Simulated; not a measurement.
**GdCd (Pm-3m): spiral energies by the generalised Bloch theorem**

```
CELL_PARAMETERS angstrom
3.75959 0.00000 0.00000
0.00000 3.75959 0.00000
0.00000 0.00000 3.75959
ATOMIC_POSITIONS crystal
Gd 0.50000 0.50000 0.50000
Cd 0.00000 0.00000 0.00000
```

The source of the geometry is a structure from the Materials Project; atoms and cell stay fixed.

Functional, mesh and filling: PBE, 8×8×8 k mesh, Fermi–Dirac smearing of 0.05 eV. PAW means the program on its default frozen-core files. Site moments are integrated in spheres about the atoms. Start moments (μB): Gd1 -7.1.

Flat spirals without spin–orbit coupling: moments start in the xy plane and turn about z by q·R from cell to cell, and their directions inside a cell are free. q runs from Γ to X = (0.000, 0.500, 0.000) in reciprocal cell vectors. Energies count from each method's run at q = 0. Each q is a vector of the k mesh, and the mesh is shifted by q/2 where needed, so that both spin components are sampled on the same points as at q = 0. In the program a GGA is taken by the program's default for non-collinear spins.

Task: Where along the line is the energy lowest?

Result: q = 0 is the lowest point, but the next lies within 2.0 meV per cell, which this mesh may not resolve.
| fraction of Γ–X | |q| (1/Å) | ΔF PAW (meV/cell) | largest moment, PAW (μB) |
| --- | --- | --- | --- |
| 0.000 | 0.000 | 0.0 | 7.15 |
| 0.250 | 0.209 | +1.9 | 7.16 |
| 0.500 | 0.418 | +11.1 | 7.14 |
| 0.750 | 0.627 | +18.2 | 7.11 |
| 1.000 | 0.836 | +19.0 | 7.11 |

Without U a semilocal functional puts the f levels too near the Fermi level, which can change moments and the order of magnetic states; site and cell moments are spin moments. Spin–orbit coupling is left out although heavy atoms are present. With open f shells a run can end in a state that isn't the lowest. These are results for the start and cell typed. The real compound can order otherwise, in a larger cell, or not at all, since semilocal functionals without spin fluctuations often overstate magnetism; near a collapse of the moment, mesh and smearing move it by tens of per cent.

Run times: 5 timed runs behind this (inputs of 2 atoms) needed 40 to 92 s of wall time each (median 77 s), on 2 threads of Arm Neoverse V1. Launch command: `dft run input.yaml --threads 2 --pin off --max-ram 5120MiB --backend cpu --events-out ev --progress --plain --runs-dir out`. The hosts were shared, and the program was a development build.
